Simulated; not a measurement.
Input and command of a calculation (plane waves; scalar-relativistic PAW potentials unless the input names others):

```yaml
crystal:
  lattice:
    - [2.6910265907, -2.691026366, 0.0]
    - [2.6910265907, 2.691026366, 0.0]
    - [0.0, 0.0, 9.5027697182]
  atoms:
    - { symbol: Sn, position: [0.7500077544, 0.2499922456, 0.8607084391] }
    - { symbol: Sn, position: [0.2499922456, 0.7500077544, 0.1182450655] }
    - { symbol: Sn, position: [0.7499922456, 0.2500077544, 0.3607084391] }
    - { symbol: Sn, position: [0.2500077544, 0.7499922456, 0.6182450655] }
    - { symbol: O, position: [0.2499958225, 0.2500041775, 0.25] }
    - { symbol: O, position: [0.7500041775, 0.7499958225, 0.75] }
    - { symbol: O, position: [0.2500041775, 0.2499958225, 0.75] }
    - { symbol: O, position: [0.7499958225, 0.7500041775, 0.25] }
basis:
  ecutwfc: 420
kpoints:
  mp_grid: { grid: [10, 10, 4] }
hamiltonian:
  xc: pbesol
  hubbard: { sites: [{ species: Sn, l: p, u_eff: -5.0 }] }
scf:
  occupations: { method: gaussian, width: 0.15 }
  max_iter: 50
output:
  forces: true
  eigenvalues: true
  stress: true
```

```bash
dft run input.yaml --threads 2 --pin off --max-ram 5120MiB --backend cpu --events-out ev --progress --plain --runs-dir out
```

Abridged log:
```
Warning: at least one further symmetry operation maps every atom of the structure, as the run holds it, onto an atom to within 2.19e-5 (fractional), and is not used: no operation is sought that the atoms, as the run holds them, miss by more than 2.00e-5, twice crystal.symmetry.tolerance (1.0e-5). ...
Warning: 8 further operations each map every atom onto an atom to within the bar at which the run's group was sought, crystal.symmetry.tolerance = 1.0e-5 (fractional) or twice it, and were not used: together with those that the run uses (4 unitary) they do not form a group (the best of them misses by 1.55e-5). ...
Sn: projections on atomic orbitals take those of the free atom [Kr] 4d10 5s2 5p2, of charge +0.00 (hamiltonian.pseudopotentials.projection_atoms); the dataset's partial waves leave at most 5.0e-6 of an orbital's norm unspanned inside its sphere
O: projections on atomic orbitals take those of the free atom [He] 2s2 2p4, of charge +0.00 (hamiltonian.pseudopotentials.projection_atoms); the dataset's partial waves leave at most 1.9e-8 of an orbital's norm unspanned inside its sphere
Pseudopotentials: kind: paw
Pseudopotential: Sn, paw, valence charge 14, recommended cutoff 420 eV (normal)
Pseudopotential: O, paw, valence charge 6, recommended cutoff 420 eV (normal)
Functional definition: PBEsol
Crystal: 8 atoms, lattice volume = 137.631 Å³
Basis set: ecut = 420 eV, 2695 PW (Γ), exchange–correlation on 54×54×128 points (8 copies of the dense FFT grid, shifted against one another)
Bands: 48, of which v1, the nominal top of the filled ones, is band 40 counted from 1 (39 counted from 0)
Symmetry: 4 space group operations
Space group: Cmc21 (ITA 36), of the structure as read, at distance tolerance 5.2e-5 Å
k-points: 93 of 400 (time reversal used)
Initial density: superposition of atomic densities (chi_scale 0.1, normalization cell, long waves of neutral atoms under a Hubbard term (reshape's long-wave potential 0.15 eV rms, cloud 2.05 Å wide))
Initial wavefunctions: pseudopotential atomic-orbital guess
Functional: x = pbesol(κ = 0.804, μ = 0.12345679), c = pbesol(β = 0.046)
SCF iter   1: F=—  HF=-26056.568169 eV  |F-HF|=—  |Δ(HF+E_count)|=         —  Δρ=6.08e-2  dr2=6.16e0  ethr=3.10e-3  ⟨swp⟩=5.8  Hψ=17973  notcnv=0
SCF iter   2: F=—  HF=-26055.351302 eV  |F-HF|=—  |Δ(HF+E_count)|=    1.22e0  Δρ=2.47e-2  dr2=1.39e0  ethr=3.10e-3  ⟨swp⟩=4.0  Hψ=9812  notcnv=0  defer=232
SCF iter   3: F=—  HF=-26055.009046 eV  |F-HF|=—  |Δ(HF+E_count)|=   3.42e-1  Δρ=1.50e-2  dr2=6.53e-1  ethr=1.74e-3  ⟨swp⟩=2.9  Hψ=8290  notcnv=0  defer=232
SCF iter   4: F=—  HF=-26054.849808 eV  |F-HF|=—  |Δ(HF+E_count)|=   1.59e-1  Δρ=4.90e-3  dr2=8.24e-2  ethr=8.16e-4  ⟨swp⟩=2.6  Hψ=7262  notcnv=0  defer=232
SCF iter   5: F=—  HF=-26054.832805 eV  |F-HF|=—  |Δ(HF+E_count)|=   1.70e-2  Δρ=1.87e-3  dr2=7.58e-3  ethr=1.03e-4  ⟨swp⟩=2.3  Hψ=8864  notcnv=0  defer=226
SCF iter   6: F=—  HF=-26054.832154 eV  |F-HF|=—  |Δ(HF+E_count)|=   6.51e-4  Δρ=5.28e-4  dr2=5.83e-4  ethr=9.48e-6  ⟨swp⟩=3.0  Hψ=7982  notcnv=0  defer=226
SCF iter   7: F=—  HF=-26054.832201 eV  |F-HF|=—  |Δ(HF+E_count)|=   4.73e-5  Δρ=1.67e-4  dr2=6.41e-5  ethr=7.28e-7  ⟨swp⟩=2.3  Hψ=6490  notcnv=0  defer=226
SCF iter   8: F=—  HF=-26054.832198 eV  |F-HF|=—  |Δ(HF+E_count)|=   2.97e-6  Δρ=4.79e-5  dr2=3.48e-6  ethr=8.01e-8  ⟨swp⟩=2.8  Hψ=7802  notcnv=0  defer=226
SCF iter   9: F=—  HF=-26054.832199 eV  |F-HF|=—  |Δ(HF+E_count)|=   6.51e-7  Δρ=1.40e-5  dr2=3.75e-7  ethr=4.35e-9  ⟨swp⟩=2.0  Hψ=7808  notcnv=0  defer=226
SCF iter  10: F=-26054.832199 eV  HF=-26054.832199 eV  |F-HF|=3.71e-9  |Δ(HF+E_count)|=   3.88e-8  Δρ=3.90e-6  dr2=2.93e-8  ethr=1.25e-10  ⟨swp⟩=11.8  Hψ=21893  notcnv=0
SCF 1 converged in 10 iterations: F = -26054.832199 eV  dr2 = 2.93e-8
SCF converged after 10 iterations
Free energy (F): -26054.832199 eV
Harris-Foulkes:  -26054.832199 eV  (|F-HF|=3.71e-9)
Internal energy: -26054.820461 eV  (E = F + TS)
E sigma→0 (E₀):  -26054.826330 eV
Entropy (-TS):   -0.011738 eV (-1.467 meV/atom)
Fermi energy:    9.708225 eV
--- Forces (eV/Å), atoms counted from 1 ---
  atom   1  Sn     0.00000000     0.00011655     1.02661763
  atom   2  Sn     0.00000000    -0.00004253     0.22206532
  atom   3  Sn     0.00000000    -0.00011655     1.02661763
  atom   4  Sn     0.00000000     0.00004253     0.22206532
  atom   5  O     -0.00004471     0.00005572    -0.62433910
  atom   6  O     -0.00004471    -0.00005572    -0.62433910
  atom   7  O      0.00004471    -0.00005572    -0.62433910
  atom   8  O      0.00004471     0.00005572    -0.62433910
--- Stress (GPa, compression-positive) ---
       -2.565440       0.000000       0.000000
        0.000000      -2.565427       0.000000
        0.000000       0.000000      -1.877639
  P = ⅓ Tr σ = -2.3362 GPa (-23.362 kbar)
Occupation matrices written to <dir>
```

Q: What is wrong with this input?

A: The fault is an enormous or negative U (hamiltonian.hubbard: not typed → {"sites": [{"species": "Sn", "l": "p", "u_eff": -5.0}]}, the first being the value of the sound run). Setting it back cures it. The run converged all the same, with an energy at zero smearing 1.5 eV/atom below the reference's (the Hamiltonian itself differs), pressure -2.34 GPa, largest force 1.027 eV/Å, no gap on the mesh, so convergence alone doesn't show that an input is right. A reference run from the same start on usual settings converged with pressure 0.20 GPa, largest force 0.760 eV/Å, no gap on the mesh.

Time: 88 s on 2 threads of Intel(R) Xeon(R) Processor @ 2.50GHz (Skylake/Cascade Lake), on a shared host, peak memory 0.98 GiB.